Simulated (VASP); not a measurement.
## MnSe under changes of volume

One of the cells (25.190 Å³/atom); the others are scaled copies at fixed shape and fractional positions:

```
Se Mn
1.0
     4.14729    0.00000    0.00000
    -2.07364    3.59165    0.00000
     0.00000    0.00000    6.76450
Se Mn
2 2
Direct
  0.66667 0.33333 0.88500
  0.33333 0.66667 0.38500
  0.66667 0.33333 0.50000
  0.33333 0.66667 0.00000
```

```yaml
Program: VASP 6.6.1
Functional: PBE
Potentials_or_basis: VASP PAW PBE potentials, release 64 (Se, Mn_pv)
Cutoff: 520 eV
k_mesh: 8 × 8 × 4
Occupations: fermi-dirac, width 0.05 eV
Spin: collinear spin, ferromagnetic start
Starting_moments: "[0.0, 0.0, 4.0, 4.0] μB"
```

| volume (Å³/atom) | energy over the lowest point (meV/atom) | pressure (GPa) | moment (μB per cell) | largest force (eV/Å) |
| --- | --- | --- | --- | --- |
| 23.215 | ? | ? | ? | ? |
| 23.709 | 42.01 | 5.5 | 9.77 | 0.316 |
| 24.203 | 26.77 | 4.2 | 9.83 | 0.294 |
| 25.190 | 6.90 | 2.0 | 9.93 | 0.256 |
| 25.684 | 1.91 | 1.0 | 9.96 | 0.240 |
| 26.178 | 0.00 | 0.0 | 9.98 | 0.224 |

What does the run at 23.215 Å³/atom give?

Energy over the lowest point 61.44 meV/atom; pressure 6.9 GPa; moment 9.70 μB per cell; largest force 0.338 eV/Å.

Worked out: A Birch-Murnaghan fit of order 3 (a polynomial in V^(-2/3)) to the other rows has its minimum at 26.25 Å³/atom, just outside them, with B0 = V·E''(V) = 50 GPa (rough, since the energies scatter) at fixed shape and positions, which overstates the stiffness. It gives 61.01 meV/atom at 23.215 Å³/atom, against the run's 61.44, and -dE/dV = 6.8 GPa, against 6.9. A parabola through the other rows of the moment, of slope 0.163 μB per Å³/atom there, extrapolates to 9.69 μB, against the run's 9.70.

Energies are extrapolated to zero smearing.

Caveats: only a ferromagnetic start was run, and an antiferromagnetic order may lie lower in energy.

Time and hardware: 6 timed runs behind this (PBE equation of state; inputs of 4 atoms) took 1.8 to 2.4 min of wall time each (median 2.2 min), on one MPI rank of Intel Xeon 6975P-C (Granite Rapids). Launch command: `mpirun -np 1 vasp_std > vasp.out`. The hosts were shared, so the times are rough.
